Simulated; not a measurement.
The system is GaAs.

```
As Ga
1.0
     2.67506    0.00000    0.00000
     0.00000    5.26948    0.00000
     0.00000    0.00000    2.82210
As Ga
1 1
Direct
  0.00000 0.00000 0.00061
  0.00000 0.50000 0.64939
```

Measurements of this composition are mostly on another form, of space group No. 216.

* Program: an electronic-structure code
* Task: relaxation of cell and atoms
* Functional: LDA
* Potentials or basis: built-in PAW
* Cutoff: 420 eV (not typed: the program's choice for these potentials)
* k mesh: 10 × 5 × 9
* Occupations: fermi-dirac, width 0.05 eV
* Spin: no spin polarisation

At the start: volume 19.89 Å³/atom.

Problem. Where does the relaxation end?

Solution. It ends after 8 steps and the volume is 18.63 Å³/atom (-6.3 %); space group Pmmm (No. 47, to 0.05 Å).

The path:
| step | energy change (eV) | largest force (eV/Å) | volume (Å³) |
| --- | --- | --- | --- |
| 1 | 0.0000 | 0.0986 | 39.78 |
| 2 | -0.0544 | 0.0554 | 35.78 |
| 3 | -0.0681 | 0.0714 | 36.86 |
| 4 | -0.0804 | 0.0574 | 36.88 |
| 5 | -0.0964 | 0.0277 | 37.31 |
| 6 | -0.1006 | 0.0101 | 37.29 |
| 7 | -0.1013 | 0.0008 | 37.27 |
| 8 | -0.1008 | 0.0008 | 37.27 |

Final structure:
```
CELL_PARAMETERS angstrom
2.59688 0.00000 0.00000
0.00000 5.30540 0.00000
0.00000 0.00000 2.70510
ATOMIC_POSITIONS crystal
As 0.00000 0.00000 0.82389
Ga 0.00000 0.50000 0.82611
```

Caveat: the plane-wave basis is chosen anew once the cell has moved, so the energies of steps on either side of that aren't comparable; the PAW data sets come from PBE, with cores solved anew for the run's functional, which leaves a small shift of forces and pressure.

The LDA cell relaxation behind this (2 atoms in its input) needed 23 s of wall time on 2 threads of Intel Xeon Platinum 8488C (Sapphire Rapids), with a peak memory of 0.46 GiB. The command was `dft run input.yaml --threads 2 --pin off --max-ram 5632MiB --backend cpu --events-out ev --progress --plain --runs-dir out`. The host was shared, and the program was a development build.
